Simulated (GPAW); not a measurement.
# TiH2 (I4/mmm) in GPAW: convergence with convergence criteria

Aim: find how far convergence criteria must go before the results for TiH2 settle, at PBE. This setting moves, with any that are tied to it; all else stays.

All numbers are computed with GPAW 26.7.0; they aren't measurements. Logs are shortened: lines on timing, memory, paths and dates and some standing lists are left out, and cuts for length are marked. The log counts tension as positive stress, the text compression.

## 1. The structure

Symmetry: I4/mmm, No. 139, tetragonal system. The conventional cell has a = 3.193 Å, b = 3.193 Å, c = 4.267 Å, α = 90.00°, β = 90.00°, γ = 90.00°. Ti (site symmetry 4/mmm) has 8 H at 1.92 Å as nearest neighbours. H (site symmetry -4m2) is surrounded by 4 Ti at 1.92 Å and 2 H at 2.13 Å.

## 2. With convergence criteria density=0.001 energy=0.01 eigenstates=0.0001

run.py reads:

```python
from ase.dft.bandgap import bandgap
from ase.io import read, write
from ase.units import GPa
from gpaw import GPAW, PW

atoms = read('TiH2.xyz')

calc = GPAW(mode=PW(600),
            xc='PBE',
            kpts={'size': (9, 9, 9), 'gamma': True},
            occupations={'name': 'fermi-dirac', 'width': 0.05},
            nbands=18,
            convergence={'density': 0.001, 'energy': 0.01, 'eigenstates': 0.0001},
            maxiter=100,
            txt='gpaw.txt')
atoms.calc = calc
energy = atoms.get_potential_energy()
forces = atoms.get_forces()
stress = atoms.get_stress()
calc.write('gs.gpw')
write('result.traj', atoms)
print(f'Energy: {energy:.6f} eV')
print('Forces (eV/A):')
print(forces.round(4))
print('Stress (GPa):', (stress / GPa).round(3))
print('Fermi level:', round(calc.get_fermi_level(), 4), 'eV')
print(f'Gap: {bandgap(calc)[0]:.4f} eV, direct: {bandgap(calc, direct=True)[0]:.4f} eV')
```

TiH2.xyz reads:

```xyz
3
Lattice="-1.5965000000 1.5965000000 2.1335000000 1.5965000000 -1.5965000000 2.1335000000 1.5965000000 1.5965000000 -2.1335000000" Properties=species:S:1:pos:R:3 pbc="T T T"
Ti     0.0000000000      0.0000000000      0.0000000000
H      1.5965000000      0.0000000000      1.0667500000
H      0.0000000000      1.5965000000      1.0667500000
```

Potentials or basis: GPAW PAW data sets (gpaw-data 1.2.1), pw.

Launch:

```
> OMP_NUM_THREADS=1 python run.py
```

Run time: 18 s. Hardware: 1 thread of Arm Neoverse V1, shared host; peak memory 0.15 GiB.

Results:

- Free energy: -14.9091 eV
- Pressure: -1.5 GPa
- Band gap on the k mesh: none (metal or under the smearing width)

## 3. With convergence criteria default

run.py, as its differences from that of step 2:

```diff
@@ -12,3 +12,2 @@
             nbands=18,
-            convergence={'density': 0.001, 'energy': 0.01, 'eigenstates': 0.0001},
             maxiter=100,
```

TiH2.xyz is that of step 2.

Potentials or basis: GPAW PAW data sets (gpaw-data 1.2.1), pw.

Launch:

```
> OMP_NUM_THREADS=1 python run.py
```

Run time: 24 s. Hardware: 1 thread of Arm Neoverse V1, shared host; peak memory 0.15 GiB.

Results (log left out):

```yaml
Free_energy: -14.9091 eV
Pressure: -1.3 GPa
Band_gap_on_the_k_mesh: none (metal or under the smearing width)
```

## 4. With convergence criteria density=1e-05 energy=1e-05

run.py, as its differences from that of step 3:

```diff
@@ -12,2 +12,3 @@
             nbands=18,
+            convergence={'density': 1e-05, 'energy': 1e-05},
             maxiter=100,
```

TiH2.xyz is that of step 3.

Launch:

```
> OMP_NUM_THREADS=1 python run.py
```

It took 26 s on 1 thread of Arm Neoverse V1, shared host; peak memory 0.15 GiB.

The run converged. Its results:

- Free energy: -14.9091 eV
- Pressure: -1.4 GPa
- Band gap on the k mesh: none (metal or under the smearing width)

## 5. With convergence criteria density=1e-05 forces=0.0001

run.py, as its differences from that of step 4:

```diff
@@ -12,3 +12,3 @@
             nbands=18,
-            convergence={'density': 1e-05, 'energy': 1e-05},
+            convergence={'density': 1e-05, 'forces': 0.0001},
             maxiter=100,
```

TiH2.xyz is that of step 4.

Launch:

```
> OMP_NUM_THREADS=1 python run.py
```

Wall time 27 s (1 thread of Arm Neoverse V1, shared host); peak memory 0.15 GiB.

Results (log left out):

```yaml
Free_energy: -14.9091 eV
Pressure: -1.4 GPa
Band_gap_on_the_k_mesh: none (metal or under the smearing width)
```

## 6. With convergence criteria density=1e-06 energy=1e-06 eigenstates=1e-10

run.py, as its differences from that of step 5:

```diff
@@ -12,3 +12,3 @@
             nbands=18,
-            convergence={'density': 1e-05, 'forces': 0.0001},
+            convergence={'density': 1e-06, 'energy': 1e-06, 'eigenstates': 1e-10},
             maxiter=100,
```

TiH2.xyz is that of step 5.

Potentials or basis: GPAW PAW data sets (gpaw-data 1.2.1), pw.

Launch:

```
> OMP_NUM_THREADS=1 python run.py
```

gpaw.txt:

```text
__  _  _
 | _ |_)|_||  |
 |__||  | ||/\| - 26.7.0

Input parameters:
  mode=PW(ecut=600.0),
  convergence={'density': 1e-06, 'energy': 1e-06, 'eigenstates': 1e-10},
  kpts=MonkhorstPack(size=(9, 9, 9), gamma=True),
  maxiter=100,
  nbands=18,
  occupations=Occupations(name='fermi-dirac', width=0.05),
  xc=XC(name='PBE')

Diagonalizing LCAO Hamiltonian
Converting LCAO to pw mode

        H
           H

       Ti

Atoms  # Å, Bohr magnetons
|   | symbol |        x |        y |        z |    initial magnetic moments |
|---|--------|----------|----------|----------|-----------------------------|
| 0 |     Ti | 0.000000 | 0.000000 | 0.000000 | ( 0.0000,  0.0000,  0.0000) |
| 1 |      H | 1.596500 | 0.000000 | 1.066750 | ( 0.0000,  0.0000,  0.0000) |
| 2 |      H | 0.000000 | 1.596500 | 1.066750 | ( 0.0000,  0.0000,  0.0000) |

Unit cell  # Å
| periodic |         x |         y |         z |  lengths |     angles |
|----------|-----------|-----------|-----------|----------|------------|
|      yes | -1.596500 |  1.596500 |  2.133500 | 3.106356 | 118.145904 |
|      yes |  1.596500 | -1.596500 |  2.133500 | 3.106356 | 118.145904 |
|      yes |  1.596500 |  1.596500 | -2.133500 | 3.106356 |  93.242555 |

Number of symmetries: 16
Symmetry operations  # r_c * U_cc + t_c -> r_c
|    | kind |            matrix            |
|----|------|------------------------------|
|  0 |  σ   |  1, 1, 1,  0, 0,-1,  0,-1, 0 |
|  1 |  C4  |  1, 1, 1,  0, 0,-1, -1, 0, 0 |
|  2 |  E   |  1, 0, 0,  0, 1, 0,  0, 0, 1 |
|  3 |  σ   |  1, 0, 0,  0, 1, 0, -1,-1,-1 |
|  4 |  σ   |  0, 1, 0,  1, 0, 0,  0, 0, 1 |
|  5 |  C2  |  0, 1, 0,  1, 0, 0, -1,-1,-1 |
|  6 |  C2  |  0, 0, 1, -1,-1,-1,  1, 0, 0 |
|  7 |  S4  |  0, 0, 1, -1,-1,-1,  0, 1, 0 |
|  8 |  C4  |  0, 0,-1,  1, 1, 1,  0,-1, 0 |
|  9 |  σ   |  0, 0,-1,  1, 1, 1, -1, 0, 0 |
| 10 |  σ   |  0,-1, 0, -1, 0, 0,  1, 1, 1 |
| 11 |  C2  |  0,-1, 0, -1, 0, 0,  0, 0,-1 |
| 12 |  C2  | -1, 0, 0,  0,-1, 0,  1, 1, 1 |
| 13 |  i   | -1, 0, 0,  0,-1, 0,  0, 0,-1 |
| 14 |  S4  | -1,-1,-1,  0, 0, 1,  1, 0, 0 |
| 15 |  C2  | -1,-1,-1,  0, 0, 1,  0, 1, 0 |

BZ-sampling:
  Number of BZ points: 729
  Number of IBZ points: 75

  Monkhorst-Pack size: [9, 9, 9]
  Monkhorst-Pack shift: [0, 0, 0]

K-points  # in reciprocal-cell coordinates
|     |                                coordinates |     weight |
|-----|--------------------------------------------|------------|
|   0 | (  0.00000000,   0.00000000,   0.00000000) | 0.00137174 |
|   1 | (  0.11111111,  -0.11111111,   0.00000000) | 0.00548697 |
|   2 | (  0.11111111,  -0.11111111,   0.11111111) | 0.00548697 |
|   3 | (  0.11111111,   0.00000000,   0.00000000) | 0.01097394 |
|   4 | (  0.11111111,   0.11111111,  -0.11111111) | 0.00274348 |
|   5 | (  0.22222222,  -0.22222222,   0.00000000) | 0.00548697 |
|   6 | (  0.22222222,  -0.22222222,   0.11111111) | 0.01097394 |
|   7 | (  0.22222222,  -0.22222222,   0.22222222) | 0.00548697 |
|   8 | (  0.22222222,  -0.11111111,   0.00000000) | 0.02194787 |
|   9 | (  0.22222222,  -0.11111111,   0.11111111) | 0.01097394 |
| ... |                                            |            |
|  74 | (  0.44444444,   0.44444444,   0.44444444) | 0.01097394 |

Plane wave coefficients: 742
Cutoff: 600.0 eV

Spin-components: 1 (collinear spins)
Bands:           18
Projectors:      12
Spin-degeneracy: 2
Datatype:        complex128

Parallelization:
  kpt:    1
  domain: 1
  band:   1

Density:
  Valence electrons: 14.0
  Components: 1
  Grid points: [18 18 18]
  Charge: 0.0  # |e|

Potential:
  Grid points: [18 18 18]

species:
  Ti:
    name:    Titanium
    Z:       22.0
    valence: 12
    core:    10
    charge:  0.0  # [|e|]
    compensation charges:
      type: gauss
      rc: 0.38  # [Å]
      lmax: 2
    cutoffs:
      filter: 2.23  # [Å]
      core: 1.02  # [Å]
    projectors
    | kind |    occ | energy [eV] | rcut [Å] |
    |------|--------|-------------|----------|
    |   3s |  2.000 |     -62.623 |    1.270 |
    |   4s |  2.000 |      -4.466 |    1.270 |
    |   3p |  6.000 |     -38.862 |    1.058 |
    |   4p |  0.000 |      -1.466 |    1.058 |
    |   3d |  2.000 |      -4.258 |    1.058 |
    |    d |        |      22.953 |    1.058 |

    Using partial waves for Ti as LCAO basis

  H:
    name:    Hydrogen
    Z:       1.0
    valence: 1
    core:    0
    charge:  0.0  # [|e|]
    compensation charges:
      type: gauss
      rc: 0.15  # [Å]
      lmax: 2
    cutoffs:
      filter: 0.85  # [Å]
      core: 0.53  # [Å]
    projectors
    | kind |    occ | energy [eV] | rcut [Å] |
    |------|--------|-------------|----------|
    |   1s |  1.000 |      -6.494 |    0.476 |
    |    s |        |      20.717 |    0.476 |
    |    p |        |       0.000 |    0.476 |

    Using partial waves for H as LCAO basis

Reference energy: -23248.994606  # eV

eigensolver:
  PPCG
  Converge bands: occupied
  niter=2

density mixing:
  MSR1-Mixer
  Pratt-step length: 0.05
  Maximum mixing coefficient: 0.75
  Old densities: 10
  SVD Regularization: 0.005
  Good broyden scale: 1.0
  Trust region scale: 1.0
  Backstep threshold: 4.0
  History deletion threshold: 6.0
  Fourier metric: weight=20.0, sigma=0.015

occupation numbers:
  Fermi-Dirac:
    width: 0.0500  # eV

poisson solver:
  ecut: 4800.0  # eV

xc functional:
  name: PBE with 2 nearest neighbor stencil

convergence criteria:
- Maximum integral of absolute [dens]ity change: 1e-06 electrons / valence electron
- Maximum [total energy] change in last 3 cyles: 1e-06 eV / valence electron
- Maximum integral of absolute [eigenst]ate change: 1e-10 eV^2 / valence electron
maximum number of iterations: 100

SCF iterations
|iter     | |      energy | eigst |  dens |
|---------|-|-------------|-------|-------|
|iter:   1| |  -15.727897 | +0.12 |       |
|iter:   2| |  -15.549990 | -2.91 | -1.04 |
|iter:   3| |  -14.912640 | -1.67 | -1.09 |
|iter:   4| |  -14.903544 | -2.87 | -1.71 |
|iter:   5| |  -14.903074 | -3.88 | -2.19 |
|iter:   6| |  -14.903213 | -5.36 | -3.01 |
|iter:   7| |  -14.903237 | -6.13 | -3.51 |
|iter:   8| |  -14.903238 | -8.48 | -4.63 |
|iter:   9| |  -14.903238c| -9.42 | -5.08 |
|iter:  10| |  -14.903238c|-10.81c| -6.16c|

Converged in 10 steps
Energy contributions relative to reference atoms: (reference = -23248.994606)

Energy contributions:
  Kinetic:          13.002666
  Coulomb:         -13.880372
  Zero:              0.000191
  External:          0.000000
  Xc:              -14.019886
  Entropy:          -0.011673
  Spinorbit:         0.000000
  ----------------------------
  Free energy:     -14.909074
  Extrapolated:    -14.903238

dipole moment: (-5.072588, -5.072588, -6.778807)  # |e|*Ang

Fermi level: 7.957
Eigenvalues  # (at kpt = [0.000, 0.000, 0.000])
| band index |      eig [eV] | occ [0-2] |
|------------|---------------|-----------|
|          0 |       -49.286 |     2.000 |
|          1 |       -25.380 |     2.000 |
|          2 |       -25.380 |     2.000 |
|          3 |       -25.365 |     2.000 |
|          4 |        -2.562 |     2.000 |
|          5 |         7.616 |     1.998 |
[... 8 lines left out ...]
|         14 |        24.640 |     0.000 |
|         15 |        26.012 |     0.000 |
|        ... |               |           |
|         17 |        26.702 |     0.000 |

No gap
No difference between direct/indirect transitions

Forces  # eV/Ang
|        x |       y |        z |
|----------|---------|----------|
| -0.00000 | 0.00000 | -0.00000 |  # Ti   0
| -0.00000 | 0.00000 |  0.00000 |  # H    1
|  0.00000 | 0.00000 | -0.00000 |  # H    2

Stress tensor  # eV/Ang^3
|        x |        y |        z |
|----------|----------|----------|
| 0.007348 | 0.000000 | 0.000000 |
| 0.000000 | 0.007348 | 0.000000 |
| 0.000000 | 0.000000 | 0.010668 |

# Writing to gs.gpw (mode='')
```

It took 29 s on 1 thread of Arm Neoverse V1, shared host; peak memory 0.15 GiB.

What came out:

| Item | Value |
| --- | --- |
| Free energy | -14.9091 eV |
| Pressure | -1.4 GPa |
| Band gap on the k mesh | none (metal or under the smearing width) |

## 7. Result

| convergence criteria | energy less the tightest run, at zero smearing (meV/atom) | pressure (GPa) | SCF cycles | CPU time (s) | peak memory (GiB) |
| --- | --- | --- | --- | --- | --- |
| density=0.001 energy=0.01 eigenstates=0.0001 | 0.01 | -1.53 | 6 | 18 | 0.15 |
| default | 0.00 | -1.35 | 8 | 24 | 0.15 |
| density=1e-05 energy=1e-05 | 0.00 | -1.35 | 9 | 26 | 0.15 |
| density=1e-05 forces=0.0001 | 0.00 | -1.35 | 10 | 27 | 0.15 |
| density=1e-06 energy=1e-06 eigenstates=1e-10 | 0.00 | -1.35 | 10 | 29 | 0.15 |

Against the tightest run, the energy stays within 1 meV/atom from density=0.001 energy=0.01 eigenstates=0.0001 on; the pressure stays within 0.1 GPa from default on. The tightest run that finished is the yardstick and may itself not be fully converged.
